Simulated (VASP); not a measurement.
LuN:

```
Lu N
1.0
     0.00000    2.38300    2.38300
     2.38300    0.00000    2.38300
     2.38300    2.38300    0.00000
Lu N
1 1
Direct
  0.00000 0.00000 0.00000
  0.50000 0.50000 0.50000
```

| Item | Value |
| --- | --- |
| Program | VASP 6.6.1 |
| Task | single point |
| Functional | PBE |
| Potentials or basis | VASP PAW PBE potentials, release 64 (Lu, N) |
| Cutoff | 520 eV |
| k mesh | 10 × 10 × 10 |
| Occupations | fermi-dirac, width 0.05 eV |
| Spin | no spin polarisation |

On this cell: pressure 0.5 GPa; largest force zero by symmetry; band gap on the k mesh none (metal or under the smearing width).

The same run follows on a disturbed copy (atoms moved at random, drawn with an rms of 0.05 Å):

```
Lu N
1.0
     0.00000    2.38300    2.38300
     2.38300    0.00000    2.38300
     2.38300    2.38300    0.00000
Lu N
1 1
Direct
  0.98868 0.99283 0.00658
  0.50638 0.50936 0.48642
```

**Question.** What changes?

**Answer.** The energy (extrapolated to zero smearing) moves by +4.2 meV/atom; pressure 0.8 GPa; largest force 0.226 eV/Å; band gap on the k mesh none (metal or under the smearing width).

Forces on the atoms (eV/Å):
```
Lu  -0.020 -0.014  0.225
N    0.020  0.014 -0.225
```

Stress tensor (GPa, compression positive):
```
0.31 0.00 0.02
0.00 0.30 0.01
0.02 0.01 1.94
```

Time and hardware: of two timed runs behind this (PBE single point; inputs of 2 atoms), the shorter needed 21 s of wall time and the longer 3.6 min, on one MPI rank of AMD EPYC 9R45 (Zen 5). Launch command: `mpirun -np 1 vasp_std > vasp.out`. The hosts were shared with other jobs, which can slow a run.
